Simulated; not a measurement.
Trial structures of SiC: starts and ends

The calculation used an electronic-structure code, DFT PBE, scalar-relativistic, plane waves, PAW. All cells share a 420 eV cutoff and Γ-centred k meshes spaced at most about 0.3 Å⁻¹ (about 0.25 or finer for metals, 2π included). No spin polarisation in the final relaxations.

Each guess was relaxed in cell and atoms at zero pressure, within the symmetry of its start. These are static total energies at zero pressure. Coordination counts C atoms around Si (those within 1.25 times the shortest such distance or 1.15 times the sum of covalent radii, 1.27 where that leaves under three).

| guess | made from | start group | V start (Å³/atom) | end group | V end (Å³/atom) | coordination at the end | gap on mesh (eV) | E over the lowest end (meV/atom) |
| --- | --- | --- | --- | --- | --- | --- | --- | --- |
| 1 | random cell | Cmmm | 14.2 | Cmmm | 12.8 | Si 4 | 0 | 1303 |
| 2 | a cell as deposited in COD | P6_3mc | 10.3 | P6_3mc (wurtzite) | 10.5 | Si 4 | 2.31 | 3 |
| 3 | a cell as deposited in COD | F-43m | 10.3 | F-43m (zinc blende) | 10.5 | Si 4 | 1.37 | 0 |
| 4 | WN type | Fm-3m | 11.3 | ? | ? | ? | ? | ? |
| 5 | WC type | P-6m2 | 11.3 | P-6m2 (tungsten carbide) | 9.1 | Si 6 | 0 | 1304 |

Guess 4 as it starts:

```xyz
2
Lattice="0.0000 2.2465 2.2465 2.2465 0.0000 2.2465 2.2465 2.2465 0.0000" Properties=species:S:1:pos:R:3 pbc="T T T"
Si    0.0000    0.0000    0.0000
C     2.2465    2.2465    2.2465
```

Problem. Predict the end of this guess and its energy over the lowest end.

Solution. It ends in the rock salt type, space group Fm-3m (No. 225), with a = 4.057 Å, 8.3 Å³/atom and no gap. It lies 0.74 eV/atom over the lowest end, above guess 2 and below guess 1. Counting C atoms around Si, this end has Si 6 and the lowest (guess 3) has Si 4.

```
CELL_PARAMETERS angstrom
0.00000 2.02847 2.02847
2.02847 0.00000 2.02847
2.02847 2.02847 0.00000
ATOMIC_POSITIONS crystal
Si 0.00000 0.00000 0.00000
C 0.50000 0.50000 0.50000
```

Formation energies are uncorrected and refer to the elements' standard structures at the same level.

Problem. Is the lowest end bound against the elements?

Solution. Yes: its formation energy is −0.203 eV/atom. A negative formation energy is needed for stability but isn't enough: competing phases decide.

The k mesh leaves some 4 meV/atom of noise in the energy of each metallic cell. No dispersion correction is applied, so the spacing and binding between layers, chains or molecules are poorly described (Cmmm), and this can change margins and order among such cells. Kohn–Sham gaps at this level usually fall short of measured ones. The reference form of C is held partly by dispersion forces, which this level lacks. Cells relaxed within their symmetry can be saddle points. Some structure types and database cells were kept out of the candidates from the start, so a known form may be missing.

The two lowest ends are both tetrahedral networks, in which the four valence electrons per atom fill sp³ bonding states and leave a gap. Zinc blende and wurtzite differ only in how the layers stack, so nearest-neighbour bonding is nearly the same and just 3 meV/atom separates them. The gap responds far more strongly, 1.37 against 2.31 eV, because the conduction-band minimum of SiC is sensitive to stacking.

Coordination alone doesn't set the energy. The Cmmm end also has Si 4, yet it is metallic and lies far higher, which suggests a geometry poorly suited to sp³ bonding. Rock salt and the tungsten carbide type both have Si 6, with too few electrons for a two-electron bond to each neighbour, but rock salt is much lower. Its octahedral arrangement probably keeps like atoms better apart than the trigonal prism does.

Rock salt is also the densest end, in keeping with its known role as the high-pressure form of SiC, though energies at zero pressure alone don't give the transition pressure.

Cost: 5 of the runs behind this (PBE cell relaxation; inputs of 2 to 4 atoms) took 3.1 to 55 s of wall time each (median 14 s), on one thread of Arm Neoverse V2. Launch command: `dft run input.yaml --threads 1 --pin off --max-ram 2560MiB --backend cpu --events-out ev --progress --plain --runs-dir out`. The hosts were shared, and the program was a development build.
